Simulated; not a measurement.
Input and command of a calculation (plane waves; scalar-relativistic PAW potentials unless the input names others):

```yaml
crystal:
  lattice:
    - [3.7988959713, 0.0, 0.0]
    - [-1.8994479857, 3.2899404175, 0.0]
    - [0.0, 0.0, 6.2654032395]
  atoms:
    - { symbol: Ga, position: [0.6666666667, 0.3333333333, 0.500112935] }
    - { symbol: Ga, position: [0.3333333333, 0.6666666667, 0.000112935] }
    - { symbol: P, position: [0.6666666667, 0.3333333333, 0.873887065] }
    - { symbol: P, position: [0.3333333333, 0.6666666667, 0.373887065] }
basis:
  ecutwfc: 420
kpoints:
  mp_grid: { grid: [12, 12, 4] }
hamiltonian:
  xc: lda
scf:
  max_iter: 50
output:
  forces: true
  eigenvalues: true
  stress: true
```

```bash
dft run input.yaml --threads 1 --pin off --max-ram 3072MiB --backend cpu --events-out ev --progress --plain --runs-dir out
```

Q: What is wrong with this input?

A: The program refuses it, because of no occupation method (scf.occupations: {"method": "fixed"} → not typed). With the sound run's settings it is accepted.

Abridged log:
```
Error: YAML parse error: `scf.occupations.method` is required: fixed only where the cell keeps a band gap throughout the run, explicit beside scf.occupations.values (under evaluate: without them), else a smearing such as fermi_dirac (scf.occupations.width is optional; its entry in the input reference gives the default)
```